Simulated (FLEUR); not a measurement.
# Au (Fm-3m) in FLEUR: notebook, part 2 of 2

FLEUR MaX-R8.1 (later development tree). The steps go on from the part before.

### Step 5. Equation of state, PBE, 16.85 Å³/atom

The input, inp.xml:

```xml
<?xml version="1.0" encoding="UTF-8" standalone="no"?>
<fleurInput fleurInputVersion="0.39">
   <comment>
      Au                                                                                                  
   </comment>
   <calculationSetup>
      <cutoffs Kmax="4.5" Gmax="22.5" GmaxXC="22.5" numbands="0"/>
      <scfLoop itmax="60" minDistance="0.00001" maxIterBroyd="15" imix="Anderson" alpha="0.05" precondParam="0.0" spinf="2.0" sdNocoIR="T"/>
      <coreElectrons ctail="T" frcor="F" kcrel="0" coretail_lmax="0"/>
      <xcFunctional name="pbe" relativisticCorrections="F"/>
      <magnetism jspins="1"/>
      <soc l_soc="F" theta="0.0" phi="0.0" spav="F"/>
      <expertModes spex="0" secvar="F"/>
      <geometryOptimization l_f="F" forcealpha="1.0" forcemix="BFGS" epsdisp="0.00001" epsforce="0.00001"/>
      <ldaU l_linMix="F" mixParam="0.05" spinf="1.0"/>
   </calculationSetup>
   <cell>
      <bzIntegration valenceElectrons="19.0" mode="hist" fermiSmearingEnergy="0.00183747">
         <kPointListSelection listName="default-1"/>
         <!-- k-points included here -->
         <xi:include xmlns:xi="http://www.w3.org/2001/XInclude" href="kpts.xml"> </xi:include>
      </bzIntegration>
      <!-- symmetry operations included here -->
      <xi:include xmlns:xi="http://www.w3.org/2001/XInclude" href="sym.xml"> </xi:include>
      <bulkLattice scale="1.0000000000">
         <bravaisMatrix>
            <row-1>    0.0000000000000000     3.8455926635609998     3.8455926635609998</row-1>
            <row-2>    3.8455926635609998     0.0000000000000000     3.8455926635609998</row-2>
            <row-3>    3.8455926635609998     3.8455926635609998     0.0000000000000000</row-3>
         </bravaisMatrix>
      </bulkLattice>
   </cell>
   <atomSpecies>
      <species name="Gold (Au)" element="Au" atomicNumber="79">
         <mtSphere radius="2.47" gridPoints="833" logIncrement="0.016"/>
         <atomicCutoffs lmax="10" lnonsphr="8"/>
         <electronConfig flipSpins="F">
            <coreConfig>(1s1/2) (2s1/2) (2p1/2) (2p3/2) (3s1/2) (3p1/2) (3p3/2) (4s1/2) (3d3/2) (3d5/2) (4p1/2) (4p3/2) (4d3/2) (4d5/2) (4f5/2) (4f7/2)</coreConfig>
            <valenceConfig>(5s1/2) (5p1/2) (5p3/2) (6s1/2) (5d3/2) (5d5/2)</valenceConfig>
            <stateOccupation state="(6s1/2)" spinUp="0.500000" spinDown="0.500000"/>
         </electronConfig>
         <energyParameters s="6" p="6" d="5" f="5"/>
         <lo type="SCLO" l="0" n="5" eDeriv="0"/>
         <lo type="SCLO" l="1" n="5" eDeriv="0"/>
         <lo type="SCLO" l="1" n="5" eDeriv="1"/>
         <lo type="SCLO" l="2" n="5" eDeriv="2"/>
         <lo type="SCLO" l="3" n="5" eDeriv="2"/>
      </species>
   </atomSpecies>
   <atomGroups>
      <atomGroup species="Gold (Au)">
         <relPos label="                   1">.0000000000 .0000000000 .0000000000</relPos>
         <force calculate="T" relaxXYZ="TTT"/>
      </atomGroup>
   </atomGroups>
   <output dos="F" band="F" slice="F">
      <checks vchk="F" cdinf="F"/>
      <bandDOS minEnergy="-.5*Htr" maxEnergy="0.5*Htr" sigma="0.015" storeEVData="T"/>
      <vacuumDOS vacdos="F" integ="F" star="F" nstars="0" locx1="0.0" locy1="0.0" locx2="0.0" locy2="0.0" nstm="0" tworkf="0.0"/>
      <unfoldingBand unfoldBand="F" supercellX="1" supercellY="1" supercellZ="1"/>
      <plotting iplot="0" polar="F">
         <plot TwoD="T" vec1="  1.0  0.0  0.0" vec2="  0.0  1.0  0.0" vec3="  0.0  0.0  1.0" zero="  0.0  0.0  0.0" file="plot"/>
      </plotting>
      <chargeDensitySlicing numkpt="0" minEigenval="0.0" maxEigenval="0.0" nnne="0" pallst="F"/>
      <specialOutput eonly="F"/>
      <moessbauerParams electricFieldGradient="T" isomerShift="T" coreHyperfine="T" valenceHyperfine="T"/>
      <magneticCircularDichroism mcd="F" energyLo="-10.0" energyUp="0.0"/>
   </output>
  <!-- We include the file relax.xml here to enable relaxations (see documentation) -->
  <xi:include xmlns:xi="http://www.w3.org/2001/XInclude" href="relax.xml"> <xi:fallback/> </xi:include>
</fleurInput>
```

The run is started by

```sh
inpgen -f crystal.txt -profile moderate
# inp.xml edited to the form shown
fleur_MPI
```

Run time: 19 s. Hardware: 1 thread of Intel Xeon Platinum 8488C (Sapphire Rapids), shared host; peak memory 0.09 GiB.

The run converged. Its results:

| Quantity | Value |
| --- | --- |
| Free energy | -518320.5415 eV |
| Band gap on the k mesh | none (metal or under the smearing width) |
| Valence electrons inside the program's atomic spheres | Au 17.36 (radii Au 2.47 bohr) |

### Step 6. Equation of state, PBE, 17.53 Å³/atom (volume scaled by 1.04)

inp.xml, as its differences from that of step 5:

```diff
@@ -24,3 +24,3 @@
       <xi:include xmlns:xi="http://www.w3.org/2001/XInclude" href="sym.xml"> </xi:include>
-      <bulkLattice scale="1.0000000000">
+      <bulkLattice scale="1.0131594038">
          <bravaisMatrix>
```

Potentials or basis: all-electron, FLAPW.

The run is started by

```sh
inpgen -f crystal.txt -profile moderate
# inp.xml edited to the form shown
fleur_MPI
```

Run time: 20 s. Hardware: 1 thread of Intel Xeon Platinum 8488C (Sapphire Rapids), shared host; peak memory 0.09 GiB.

It converged, with:

* Free energy: -518320.5716 eV
* Band gap on the k mesh: none (metal or under the smearing width)
* Valence electrons inside the program's atomic spheres: Au 17.32 (radii Au 2.47 bohr)

### Step 7. Equation of state, PBE, 17.87 Å³/atom (volume scaled by 1.06)

inp.xml, as its differences from that of step 6:

```diff
@@ -24,3 +24,3 @@
       <xi:include xmlns:xi="http://www.w3.org/2001/XInclude" href="sym.xml"> </xi:include>
-      <bulkLattice scale="1.0131594038">
+      <bulkLattice scale="1.0196128224">
          <bravaisMatrix>
```

The run is started by

```sh
inpgen -f crystal.txt -profile moderate
# inp.xml edited to the form shown
fleur_MPI
```

Run time: 21 s. Hardware: 1 thread of Intel Xeon Platinum 8488C (Sapphire Rapids), shared host; peak memory 0.09 GiB.

The run converged. Its results:

| Quantity | Value |
| --- | --- |
| Free energy | -518320.5764 eV |
| Band gap on the k mesh | none (metal or under the smearing width) |
| Valence electrons inside the program's atomic spheres | Au 17.30 (radii Au 2.47 bohr) |

### Step 8. Equation of state, PBE

This step only gathers the single runs of the series.

What came out:

```
Equilibrium volume : 17.97 Å³/atom (rough: see the caveat)
Bulk modulus       : 141 GPa (rough)
```

Energy against volume, from the lowest point:
```
volume (Å³/atom)  energy (meV/atom)
          15.843             147.21
          16.181              99.26
          16.855              34.95
          17.529               4.78
          17.866               0.00
```

Caveat: the minimum lies near or beyond the end of the volumes run. Spin-orbit coupling is left out, which matters for the levels of Au.
